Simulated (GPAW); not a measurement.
# HfWC2 (R-3m) in GPAW: single point with PBEsol

Aim: the single point of HfWC2 with PBEsol.

Everything below comes from runs of GPAW 26.7.0. Logs are shortened: lines on timing, memory, paths and dates and some standing lists are left out, and cuts for length are marked. The log counts tension as positive stress, the text compression.

## (1) The structure

Symmetry: R-3m, No. 166, trigonal system. The conventional cell has a = 3.176 Å, b = 3.176 Å, c = 15.639 Å, α = 90.00°, β = 90.00°, γ = 120.00°. W (site symmetry -3m) is surrounded by 6 C at 2.21 Å. Hf (site symmetry -3m) is surrounded by 6 C at 2.29 Å. Around C (site symmetry 3m) lie 3 W at 2.21 Å and 3 Hf at 2.29 Å.

The cell comes from a database or a generator and needn't be the stable form of this composition.

## (2) Single point, PBEsol

run.py reads:

```python
from ase import Atoms
from ase.dft.bandgap import bandgap
from ase.io import write
from ase.units import GPa
from gpaw import GPAW, PW, setup_paths

setup_paths.insert(0, '.')

atoms = Atoms(['W', 'Hf', 'C', 'C'],
              cell=[[1.5880790282, 0.9168778544, 5.2130717811],
                    [-1.5880790282, 0.9168778544, 5.2130717811],
                    [0.0, -1.8337557088, 5.2130717811]],
              scaled_positions=[[0.5, 0.5, 0.5],
                                [0.0, 0.0, 0.0],
                                [0.754248, 0.754248, 0.754248],
                                [0.245752, 0.245752, 0.245752]],
              pbc=True)

calc = GPAW(mode=PW(600),
            xc='PBEsol',
            kpts={'size': (8, 8, 8), 'gamma': True},
            occupations={'name': 'fermi-dirac', 'width': 0.05},
            nbands=33,
            maxiter=120,
            txt='gpaw.txt')
atoms.calc = calc
energy = atoms.get_potential_energy()
forces = atoms.get_forces()
stress = atoms.get_stress()
calc.write('gs.gpw')
write('result.traj', atoms)
print(f'Energy: {energy:.6f} eV')
print('Forces (eV/A):')
print(forces.round(4))
print('Stress (GPa):', (stress / GPa).round(3))
print('Fermi level:', round(calc.get_fermi_level(), 4), 'eV')
print(f'Gap: {bandgap(calc)[0]:.4f} eV, direct: {bandgap(calc, direct=True)[0]:.4f} eV')
```

Potentials or basis: PAW data sets generated in the run's folder for this functional, pw.

On the command line:

```
> gpaw-setup -f PBEsol C Hf W
> OMP_NUM_THREADS=1 python run.py
```

gpaw.txt:

```text
__  _  _
 | _ |_)|_||  |
 |__||  | ||/\| - 26.7.0

Input parameters:
  mode=PW(ecut=600.0),
  kpts=MonkhorstPack(size=(8, 8, 8), gamma=True),
  maxiter=120,
  nbands=33,
  occupations=Occupations(name='fermi-dirac', width=0.05),
  xc=XC(name='PBEsol')

Diagonalizing LCAO Hamiltonian
Converting LCAO to pw mode

       C

       W

       C

       Hf

Atoms  # Å, Bohr magnetons
|   | symbol |        x |         y |         z |    initial magnetic moments |
|---|--------|----------|-----------|-----------|-----------------------------|
| 0 |      W | 0.000000 |  0.000000 |  7.819608 | ( 0.0000,  0.0000,  0.0000) |
| 1 |     Hf | 0.000000 |  0.000000 |  0.000000 | ( 0.0000,  0.0000,  0.0000) |
| 2 |      C | 0.000000 | -0.000000 | 11.795847 | ( 0.0000,  0.0000,  0.0000) |
| 3 |      C | 0.000000 | -0.000000 |  3.843368 | ( 0.0000,  0.0000,  0.0000) |

Unit cell  # Å
| periodic |         x |         y |        z |  lengths |    angles |
|----------|-----------|-----------|----------|----------|-----------|
|      yes |  1.588079 |  0.916878 | 5.213072 | 5.526190 | 33.401519 |
|      yes | -1.588079 |  0.916878 | 5.213072 | 5.526190 | 33.401519 |
|      yes |  0.000000 | -1.833756 | 5.213072 | 5.526190 | 33.401519 |

Number of symmetries: 12
Symmetry operations  # r_c * U_cc + t_c -> r_c
|    | kind |            matrix            |
|----|------|------------------------------|
|  0 |  E   |  1, 0, 0,  0, 1, 0,  0, 0, 1 |
|  1 |  σ   |  1, 0, 0,  0, 0, 1,  0, 1, 0 |
|  2 |  σ   |  0, 1, 0,  1, 0, 0,  0, 0, 1 |
|  3 |  C3  |  0, 1, 0,  0, 0, 1,  1, 0, 0 |
|  4 |  C3  |  0, 0, 1,  1, 0, 0,  0, 1, 0 |
|  5 |  σ   |  0, 0, 1,  0, 1, 0,  1, 0, 0 |
|  6 |  C2  |  0, 0,-1,  0,-1, 0, -1, 0, 0 |
|  7 |  S6  |  0, 0,-1, -1, 0, 0,  0,-1, 0 |
|  8 |  S6  |  0,-1, 0,  0, 0,-1, -1, 0, 0 |
|  9 |  C2  |  0,-1, 0, -1, 0, 0,  0, 0,-1 |
| 10 |  C2  | -1, 0, 0,  0, 0,-1,  0,-1, 0 |
| 11 |  i   | -1, 0, 0,  0,-1, 0,  0, 0,-1 |

BZ-sampling:
  Number of BZ points: 512
  Number of IBZ points: 65

  Monkhorst-Pack size: [8, 8, 8]
  Monkhorst-Pack shift: [0.0625, 0.0625, 0.0625]

K-points  # in reciprocal-cell coordinates
|     |                                coordinates |     weight |
|-----|--------------------------------------------|------------|
|   0 | (  0.00000000,   0.00000000,   0.00000000) | 0.00195312 |
|   1 | (  0.12500000,   0.00000000,  -0.12500000) | 0.01171875 |
|   2 | (  0.12500000,   0.00000000,   0.00000000) | 0.01171875 |
|   3 | (  0.12500000,   0.12500000,  -0.12500000) | 0.01171875 |
|   4 | (  0.12500000,   0.12500000,   0.00000000) | 0.01171875 |
|   5 | (  0.12500000,   0.12500000,   0.12500000) | 0.00390625 |
|   6 | (  0.25000000,  -0.12500000,  -0.12500000) | 0.01171875 |
|   7 | (  0.25000000,   0.00000000,  -0.25000000) | 0.01171875 |
|   8 | (  0.25000000,   0.00000000,  -0.12500000) | 0.02343750 |
|   9 | (  0.25000000,   0.00000000,   0.00000000) | 0.01171875 |
| ... |                                            |            |
|  64 | (  0.50000000,   0.50000000,   0.50000000) | 0.00195312 |

Plane wave coefficients: 1539
Cutoff: 600.0 eV

Spin-components: 1 (collinear spins)
Bands:           33
Projectors:      22
Spin-degeneracy: 2
Datatype:        complex128

Parallelization:
  kpt:    1
  domain: 1
  band:   1

Density:
  Valence electrons: 34.0
  Components: 1
  Grid points: [32 32 32]
  Charge: 0.0  # |e|

Potential:
  Grid points: [32 32 32]

species:
  W:
    name:    Tungsten
    Z:       74.0
    valence: 14
    core:    60
    charge:  0.0  # [|e|]
    compensation charges:
      type: gauss
      rc: 0.40  # [Å]
      lmax: 2
    cutoffs:
      filter: 2.36  # [Å]
      core: 3.02  # [Å]
    projectors
    | kind |    occ | energy [eV] | rcut [Å] |
    |------|--------|-------------|----------|
    |   5s |  2.000 |     -78.864 |    1.344 |
    |   6s |  2.000 |      -5.730 |    1.344 |
    |   5p |  6.000 |     -43.252 |    1.355 |
    |   6p |  0.000 |      -1.338 |    1.355 |
    |   5d |  4.000 |      -4.526 |    1.228 |
    |    d |        |      22.686 |    1.228 |

    Using partial waves for W as LCAO basis

  Hf:
    name:    Hafnium
    Z:       72.0
    valence: 12
    core:    60
    charge:  0.0  # [|e|]
    compensation charges:
      type: gauss
      rc: 0.41  # [Å]
      lmax: 2
    cutoffs:
      filter: 2.36  # [Å]
      core: 4.02  # [Å]
    projectors
    | kind |    occ | energy [eV] | rcut [Å] |
    |------|--------|-------------|----------|
    |   5s |  2.000 |     -66.855 |    1.397 |
    |   6s |  2.000 |      -5.120 |    1.397 |
    |   5p |  6.000 |     -35.615 |    1.307 |
    |   6p |  0.000 |      -1.375 |    1.307 |
    |   5d |  2.000 |      -2.724 |    1.334 |
    |    d |        |      24.487 |    1.334 |

    Using partial waves for Hf as LCAO basis

  C:
    name:    Carbon
    Z:       6.0
    valence: 4
    core:    2
    charge:  0.0  # [|e|]
    compensation charges:
      type: gauss
      rc: 0.20  # [Å]
      lmax: 2
    cutoffs:
      filter: 1.14  # [Å]
      core: 1.14  # [Å]
    projectors
    | kind |    occ | energy [eV] | rcut [Å] |
    |------|--------|-------------|----------|
    |   2s |  2.000 |     -13.648 |    0.635 |
    |   2p |  2.000 |      -5.232 |    0.635 |
    |    s |        |      13.563 |    0.635 |
    |    p |        |      21.979 |    0.635 |
    |    d |        |       0.000 |    0.635 |

    Using partial waves for C as LCAO basis

Reference energy: -850451.070422  # eV

eigensolver:
  PPCG
  Converge bands: occupied
  niter=2

density mixing:
  MSR1-Mixer
  Pratt-step length: 0.05
  Maximum mixing coefficient: 0.75
  Old densities: 10
  SVD Regularization: 0.005
  Good broyden scale: 1.0
  Trust region scale: 1.0
  Backstep threshold: 4.0
  History deletion threshold: 6.0
  Fourier metric: weight=20.0, sigma=0.015

occupation numbers:
  Fermi-Dirac:
    width: 0.0500  # eV

poisson solver:
  ecut: 4800.0  # eV

xc functional:
  name: PBEsol with 2 nearest neighbor stencil

convergence criteria:
- Maximum [total energy] change in last 3 cyles: 0.0005 eV / valence electron
- Maximum integral of absolute [dens]ity change: 0.0001 electrons / valence electron
- Maximum integral of absolute [eigenst]ate change: 4e-08 eV^2 / valence electron
maximum number of iterations: 120

SCF iterations
|iter     | |      energy | eigst |  dens |
|---------|-|-------------|-------|-------|
|iter:   1| |  -45.611559 | -0.02 |       |
|iter:   2| |  -44.353529 | -2.25 | -0.86 |
|iter:   3| |  -41.758327 | -1.29 | -0.93 |
|iter:   4| |  -41.773868 | -2.85 | -1.64 |
|iter:   5| |  -41.795531 | -3.37 | -1.85 |
|iter:   6| |  -41.783638 | -3.39 | -2.00 |
|iter:   7| |  -41.783807c| -5.22 | -2.94 |
|iter:   8| |  -41.783811c| -6.80 | -3.73 |
|iter:   9| |  -41.783811c| -7.98c| -4.21c|

Converged in 9 steps
Energy contributions relative to reference atoms: (reference = -850451.070422)

Energy contributions:
  Kinetic:          25.595482
  Coulomb:         -28.342138
  Zero:             -0.353899
  External:          0.000000
  Xc:              -38.678243
  Entropy:          -0.010026
  Spinorbit:         0.000000
  ----------------------------
  Free energy:     -41.788824
  Extrapolated:    -41.783811

dipole moment: (0.000000, 0.000000, -56.682276)  # |e|*Ang

Fermi level: 13.405
Eigenvalues  # (at kpt = [0.000, 0.000, 0.000])
| band index |      eig [eV] | occ [0-2] |
|------------|---------------|-----------|
|          0 |       -61.447 |     2.000 |
|        ... |               |           |
|         11 |         8.110 |     2.000 |
|         12 |         8.110 |     2.000 |
|         13 |        12.061 |     2.000 |
|         14 |        12.061 |     2.000 |
|         15 |        12.275 |     2.000 |
|         16 |        13.171 |     1.981 |
[... 8 lines left out ...]
|         25 |        20.011 |     0.000 |
|         26 |        23.334 |     0.000 |
|        ... |               |           |
|         32 |        36.395 |     0.000 |

No gap
No difference between direct/indirect transitions

Forces  # eV/Ang
|       x |       y |        z |
|---------|---------|----------|
| 0.00000 | 0.00000 |  0.00000 |  # W    0
| 0.00000 | 0.00000 |  0.00000 |  # Hf   1
| 0.00000 | 0.00000 |  0.16895 |  # C    2
| 0.00000 | 0.00000 | -0.16895 |  # C    3

Stress tensor  # eV/Ang^3
|        x |         y |         z |
|----------|-----------|-----------|
| 0.049529 |  0.000000 |  0.000000 |
| 0.000000 |  0.049529 | -0.000000 |
| 0.000000 | -0.000000 |  0.048660 |

# Writing to gs.gpw (mode='')
```

It took 79 s on 1 thread of Intel Xeon Platinum 8488C (Sapphire Rapids), shared host; peak memory 0.29 GiB.

What came out:

```
Free energy            : -41.7888 eV
Pressure               : -7.9 GPa
Largest force          : 0.169 eV/Å
Band gap on the k mesh : none (metal or under the smearing width)
```

Forces on the atoms (eV/Å):
```
W    0.000  0.000  0.000
Hf   0.000  0.000  0.000
C    0.000  0.000  0.169
C    0.000  0.000 -0.169
```

Stress tensor (GPa, compression positive):
```
-7.94  0.00  0.00
 0.00 -7.94  0.00
 0.00  0.00 -7.80
```

Caveat: the cutoff is short for stress and forces, so pressures can be off by a GPa or more; the program warned that so skewed a cell can give wrong results. The run has no spin-orbit coupling, so splittings on Hf, W are missing.
